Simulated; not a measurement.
**Molecular dynamics of Mg$_{7}$O$_{8}$, charge -2**

The input (input.yaml):

```yaml
crystal:
  lattice:
    - [0.0, 4.26422, 4.26422]
    - [4.26422, 0.0, 4.26422]
    - [4.26422, 4.26422, 0.0]
  atoms:
    - { symbol: Mg, position: [0.0, 0.0, 0.0] }
    - { symbol: O, position: [0.25, 0.25, 0.25] }
    - { symbol: Mg, position: [0.0, 0.0, 0.5] }
    - { symbol: O, position: [0.25, 0.25, 0.75] }
    - { symbol: Mg, position: [0.0, 0.5, 0.0] }
    - { symbol: O, position: [0.25, 0.75, 0.25] }
    - { symbol: O, position: [0.25, 0.75, 0.75] }
    - { symbol: Mg, position: [0.5, 0.0, 0.0] }
    - { symbol: O, position: [0.75, 0.25, 0.25] }
    - { symbol: Mg, position: [0.5, 0.0, 0.5] }
    - { symbol: O, position: [0.75, 0.25, 0.75] }
    - { symbol: Mg, position: [0.5, 0.5, 0.0] }
    - { symbol: O, position: [0.75, 0.75, 0.25] }
    - { symbol: Mg, position: [0.5, 0.5, 0.5] }
    - { symbol: O, position: [0.75, 0.75, 0.75] }
total_charge: -2
basis:
  ecutwfc: 420.0
kpoints:
  mp_grid: { grid: [2, 2, 2] }
hamiltonian:
  xc: pbe
scf:
  occupations: { method: fermi_dirac, width: 0.05 }
  lower_state_search: "off"
md:
  timestep: 1.5
  n_steps: 240
  ensemble: nvt_nose_hoover
  temperature: 1500.0
  initial_velocities: maxwell_boltzmann
  seed: 886759
  nose_hoover: { tau: 200.0, chain_length: 5 }
```

Command:

```bash
$ dft run input.yaml --threads 1 --pin off --max-ram 3072MiB --backend cpu --events-out ev --progress --plain --runs-dir out
```

It starts from an unrelaxed structure (largest force component 1.41 eV/Å).

Output, in part (step lines):

```
md step     0: t =     0.00 fs  T =  1500.0 K  F+E_penalty+E_count = -18007.38191042 eV  E_kin = 2.714460 eV  conserved = -18004.66745044 eV  (10 SCF iters)
md step     1: t =     1.50 fs  T =  1474.4 K  F+E_penalty+E_count = -18007.33526183 eV  E_kin = 2.668061 eV  conserved = -18004.66720112 eV  (7 SCF iters)
md step     2: t =     3.00 fs  T =  1424.9 K  F+E_penalty+E_count = -18007.24545378 eV  E_kin = 2.578580 eV  conserved = -18004.66688107 eV  (7 SCF iters)
md step     3: t =     4.50 fs  T =  1354.5 K  F+E_penalty+E_count = -18007.11761535 eV  E_kin = 2.451149 eV  conserved = -18004.66649407 eV  (7 SCF iters)
md step     4: t =     6.00 fs  T =  1266.7 K  F+E_penalty+E_count = -18006.95817484 eV  E_kin = 2.292207 eV  conserved = -18004.66604109 eV  (7 SCF iters)
md step     5: t =     7.50 fs  T =  1165.7 K  F+E_penalty+E_count = -18006.77478117 eV  E_kin = 2.109408 eV  conserved = -18004.66552662 eV  (4 SCF iters)
md step     6: t =     9.00 fs  T =  1056.3 K  F+E_penalty+E_count = -18006.57617525 eV  E_kin = 1.911492 eV  conserved = -18004.66496115 eV  (4 SCF iters)
md step     7: t =    10.50 fs  T =   943.8 K  F+E_penalty+E_count = -18006.37194088 eV  E_kin = 1.708023 eV  conserved = -18004.66436714 eV  (3 SCF iters)
[... lines left out ...]
md step   239: t =   358.50 fs  T =  1082.4 K  F+E_penalty+E_count = -18005.23774468 eV  E_kin = 1.958814 eV  conserved = -18004.66127527 eV  (4 SCF iters)
md step   240: t =   360.00 fs  T =  1116.1 K  F+E_penalty+E_count = -18005.29458754 eV  E_kin = 2.019650 eV  conserved = -18004.66141080 eV  (8 SCF iters)
```

The steps, from the saved trajectory:

| time (fs) | T (K) | potential energy less start (eV) | conserved less start (meV/atom) |
| --- | --- | --- | --- |
| 0.0 | 1500 | 0.000 | 0.00 |
| 12.0 | 834 | 1.210 | 0.24 |
| 24.0 | 514 | 1.793 | 0.27 |
| 36.0 | 828 | 1.233 | 0.12 |
| 48.0 | 790 | 1.319 | 0.24 |
| 60.0 | 955 | 1.043 | 0.17 |
| 72.0 | 1008 | 0.979 | 0.20 |
| 84.0 | 1013 | 1.006 | 0.20 |
| 96.0 | 912 | 1.231 | 0.16 |
| 108.0 | 637 | 1.767 | 0.33 |
| 120.0 | 964 | 1.215 | 0.16 |
| 132.0 | 1099 | 1.034 | 0.19 |
| 144.0 | 860 | 1.533 | 0.28 |
| 156.0 | 895 | 1.524 | 0.25 |
| 168.0 | 1120 | 1.191 | 0.21 |
| 180.0 | 1149 | 1.219 | 0.31 |
| 192.0 | 1350 | 0.943 | 0.11 |
| 204.0 | 986 | 1.682 | 0.27 |
| 216.0 | 592 | 2.452 | 0.36 |
| 228.0 | 943 | 1.855 | 0.17 |
| 240.0 | 1164 | 1.529 | 0.26 |
| 252.0 | 985 | 1.914 | 0.47 |
| 264.0 | 1559 | 0.940 | 0.24 |
| 276.0 | 1459 | 1.194 | 0.31 |
| 288.0 | 1091 | 1.909 | 0.28 |
| 300.0 | 971 | 2.162 | 0.31 |
| 312.0 | 1128 | 1.913 | 0.33 |
| 324.0 | 1251 | 1.733 | 0.39 |
| 336.0 | 1416 | 1.473 | 0.22 |
| 348.0 | 1086 | 2.111 | 0.41 |
| 360.0 | 1116 | 2.087 | 0.40 |

All steps were run. The conserved energy stayed within 0.54 meV per atom of its start (net change 0.4 meV per atom), so the integration is sound. The mean temperature of the second half is 24 % below the set value. A run of 0.36 ps of so small a system gives no equilibrium averages. Limits of this set-up: coarse k mesh, charged cell in a uniform background, uncorrected.

Mean squared displacements from the first frame to the last, about the centre of mass: Mg 0.03 Å², O 0.07 Å².

Last frame:

```xyz
15
Lattice="0.0000 4.2642 4.2642 4.2642 0.0000 4.2642 4.2642 4.2642 0.0000" Properties=species:S:1:pos:R:3
Mg -0.070 -0.165 0.015
O 1.859 2.426 1.981
Mg 1.996 1.975 -0.040
O 4.343 4.203 2.076
Mg 2.160 0.286 2.181
O 3.936 1.952 4.383
O 6.442 4.203 4.185
Mg 0.000 2.217 2.075
O 2.186 4.208 4.279
Mg 2.264 4.350 2.086
O 4.573 6.275 4.263
Mg 2.137 2.207 4.182
O 4.154 4.178 6.582
Mg 4.303 4.270 4.339
O 6.625 6.341 6.498
```

Time of the run: 13 min on 1 thread of Intel(R) Xeon(R) 6975P-C (Granite Rapids), on a shared host, peak memory 0.65 GiB.
